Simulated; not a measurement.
A calculation with the program of SbAs (native input, structure typed inline):

File input.yaml:

```yaml
crystal:
  lattice:
    - [2.03271412, 1.1735880444, 3.7165943]
    - [-2.03271412, 1.1735880444, 3.7165943]
    - [0.0, -2.3471760887, 3.7165943]
  atoms:
    - { symbol: Sb, position: [0.22909841, 0.22909841, 0.22909841] }
    - { symbol: As, position: [0.77089959, 0.77089959, 0.77089959] }
hamiltonian:
  xc: pbesol
  pseudopotentials: { kind: paw, partial_waves: polarizable }
kpoints:
  mp_grid: { grid: [8, 8, 8] }
scf:
  occupations: { method: fermi_dirac, width: 0.1 }
output:
  forces: true
  stress: true
  eigenvalues: true
  write_density: true
  write_potential: true
  elf: true
  volumetric_format: npy
```

Potentials or basis: built-in PAW polarizable.

The run is started by

```bash
$ dft run input.yaml --threads 2 --pin off --max-ram 5120MiB --backend cpu --events-out ev --progress --plain --runs-dir out
```

The cell is a database's computed one.

**Question.** Write the same calculation in another form: ASE script, structure from a CIF.

**Answer.** As run:

Contents of run.py:

```python
import json

import ase.io
import numpy as np
import spglib
from ase.calculators.calculator import CalculationFailed, Calculator
from ase.stress import full_3x3_to_voigt_6_stress
from ase.units import GPa

import dft as az

class DftCalculator(Calculator):
    implemented_properties = ["energy", "free_energy", "forces", "stress", "magmom"]

    def calculate(self, atoms, properties, system_changes):
        super().calculate(atoms, properties, system_changes)
        structure = atoms.copy()
        structure.set_constraint()
        structure.set_momenta(None)
        structure.set_masses(None)
        outcome = (
            az.Crystal.from_ase(structure)
            .calculation()
            .basis(xc_grid=2)
            .kpoints(8, 8, 8)
            .functional("pbesol")
            .pseudopotentials(kind="paw", partial_waves="polarizable")
            .scf(tolerance=2e-10)
            .occupations(method="fermi_dirac", width=0.1)
            .forces()
            .stress()
            .run(threads=2)
        )
        if not outcome.report["converged"]:
            raise CalculationFailed("SCF not converged")
        report = outcome.report
        self.results = {
            "free_energy": report["lagrangian_ev"],
            "energy": report["lagrangian_ev"],
            "forces": np.array(report["forces_ev_ang"]),
            "stress": -GPa * full_3x3_to_voigt_6_stress(report["stress_gpa"]),
            "magmom": report["magnetization_mub"],
        }

np.set_printoptions(precision=5, suppress=True, linewidth=110)
atoms = ase.io.read("SbAs.cif")
cell, frac, numbers = spglib.find_primitive((atoms.cell[:], atoms.get_scaled_positions(), atoms.numbers), symprec=1e-5)
atoms = ase.Atoms(numbers, cell=cell, scaled_positions=frac, pbc=True)
atoms.calc = DftCalculator()
print(f"free energy {atoms.get_potential_energy():.6f} eV")
print("forces (eV/A)", atoms.get_forces(), sep="\n")
print("stress (GPa, Voigt, tension positive)", atoms.get_stress() / GPa, sep="\n")
print(f"moment {atoms.get_magnetic_moment():.4f} muB")
```

Contents of SbAs.cif:

```cif
data_SbAs
_cell_length_a 4.06542824
_cell_length_b 4.06542824
_cell_length_c 11.14978290
_cell_angle_alpha 90.00000000
_cell_angle_beta 90.00000000
_cell_angle_gamma 120.00000000
_space_group_name_H-M_alt 'R3m'
_space_group_name_Hall 'R 3 -2"'
_space_group_IT_number 160
loop_
_space_group_symop_operation_xyz
'x,y,z'
'-y,x-y,z'
'-x+y,-x,z'
'-y,-x,z'
'-x+y,y,z'
'x,x-y,z'
'x+2/3,y+1/3,z+1/3'
'-y+2/3,x-y+1/3,z+1/3'
'-x+y+2/3,-x+1/3,z+1/3'
'-y+2/3,-x+1/3,z+1/3'
'-x+y+2/3,y+1/3,z+1/3'
'x+2/3,x-y+1/3,z+1/3'
'x+1/3,y+2/3,z+2/3'
'-y+1/3,x-y+2/3,z+2/3'
'-x+y+1/3,-x+2/3,z+2/3'
'-y+1/3,-x+2/3,z+2/3'
'-x+y+1/3,y+2/3,z+2/3'
'x+1/3,x-y+2/3,z+2/3'
loop_
_atom_site_label
_atom_site_type_symbol
_atom_site_symmetry_multiplicity
_atom_site_Wyckoff_symbol
_atom_site_fract_x
_atom_site_fract_y
_atom_site_fract_z
_atom_site_occupancy
Sb1 Sb 3 a 0.0000000000 0.0000000000 0.2290984100 1
As1 As 3 a 0.6666666667 0.3333333333 0.1042329233 1
```

Potentials or basis: built-in PAW polarizable.

Launch:

```sh
$ python run.py
```

Both were run:

|  | native input, structure typed inline | ASE script, structure from a CIF |
| --- | --- | --- |
| Pressure | -1.8 GPa | -1.8 GPa |
| Largest force | 0.108 eV/Å | 0.108 eV/Å |

Keys that steer only the numerical path or the files written may differ.

Of two timed runs behind this (PBEsol single point; inputs of 2 atoms), the shorter took 4.7 s of wall time and the longer 5 s, on 2 threads of Arm Neoverse V1. The hosts were shared, and the program was a development build.
